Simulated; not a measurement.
Runs of the program on SnP. Symmetry: I4mm, No. 107, tetragonal system. The conventional cell has a = 3.841 Å, b = 3.841 Å, c = 6.070 Å, α = 90.00°, β = 90.00°, γ = 90.00°. Sn (site symmetry 4mm) is surrounded by 5 P at 2.61 to 2.75 Å. P (site symmetry 4mm) is surrounded by 5 Sn at 2.61 to 2.75 Å. The cell comes from a database or a generator and needn't be the stable form of this composition.

| task | level | potentials or basis | spin | fixed moment (μB) | cell | k mesh | cutoff (eV) | smearing | basis error allowed | gap on the mesh (eV) | pressure (GPa) | moment (μB) | largest force (eV/Å) |
| --- | --- | --- | --- | --- | --- | --- | --- | --- | --- | --- | --- | --- | --- |
| single point | PBEsol | all-electron PAW datasets made for the crystal | off | - | as given | 10 × 10 × 10 | 270 | fermi-dirac 0.01 eV | - | none | -1.7 | - | (c) |
| single point | revPBE+D4 | all-electron LAPW, scalar-relativistic | collinear, ferromagnetic start | 1.0 | volume scaled by 0.88 | 10 × 10 × 10 | 254 | tetrahedron | 0.001 eV/atom | - | 13.0 | - | 0.64 |
| electric field gradients | r2SCAN+D4 | all-electron PAW datasets made for the crystal | collinear, ferromagnetic start | - | as given | 10 × 10 × 10 | 240 | gaussian 0.1 eV | - | none | -1.1 | 0.00 | (a) |
| single point | LDA | all-electron LAPW, scalar-relativistic | non-collinear, ferromagnetic start | - | as given | 8 × 8 × 8 | 227 | fermi-dirac 0.1 eV | 0.001 eV/atom | none | (b) | 0.00 | 0.01 |

Task: Estimate the missing entries.

Result: (a) 0.02; (b) -2.9; (c) 0.11.

Caveats: the starting moments weren't kept (some runs); the total moment is fixed, so each spin has its own Fermi level (some runs); with tetrahedron occupations forces and stress needn't match the slope of the energy (some runs); pairwise dispersion overbinds metals, which lowers pressure and volume (some runs).

A k mesh can miss the band edges, and the runs leave out spin-orbit coupling on Sn.

A gap of «none» marks a metal or a gap under the smearing width.

The runs don't all hold the same shells in valence.

Runs at the PBE level aren't shown here.

Time and hardware: 4 timed runs behind this (inputs of 2 atoms) took 35 to 99 s of wall time each, on one thread of Intel Xeon 6975P-C (Granite Rapids) or Intel Xeon Platinum 8259CL (Skylake/Cascade Lake). Of these: revPBE+D4 single point, 35 s; LDA single point, 86 s. Launch command: `dft run input.yaml --threads 1 --pin off --max-ram 2560MiB --backend cpu --events-out ev --progress --plain --runs-dir out`. This isn't a like-for-like benchmark. The hosts were shared with other jobs. The program was a development build.
